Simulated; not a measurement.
The system is SnPt3.

```xyz
4
Lattice="4.0000 0.0000 0.0000 0.0000 4.0000 0.0000 0.0000 0.0000 4.0000" Properties=species:S:1:pos:R:3 pbc="T T T"
Pt    2.0000    2.0000    0.0000
Pt    2.0000    0.0000    2.0000
Pt    0.0000    2.0000    2.0000
Sn    0.0000    0.0000    0.0000
```

Base run:

```yaml
Program: an electronic-structure code
Functional: r2SCAN
Potentials_or_basis: all-electron LAPW, scalar-relativistic
Cutoff: 239 eV (chosen from the basis error)
Basis_error_allowed: 0.002 eV/atom
k_mesh: 7 × 7 × 7
Occupations: fermi-dirac, width 0.05 eV
Spin: no spin polarisation
```

Its results: pressure 4.4 GPa.

Q: The run is repeated on the same cell with these changes: functional from r2SCAN to PBEsol. What comes out?

A: Pressure 1.0 GPa.

Of two timed runs behind this (inputs of 4 atoms), the shorter took 32 s of wall time and the longer 34 s, on 2 threads of Intel Xeon Platinum 8259CL (Skylake/Cascade Lake). The hosts were shared with other jobs. The program was a development build.
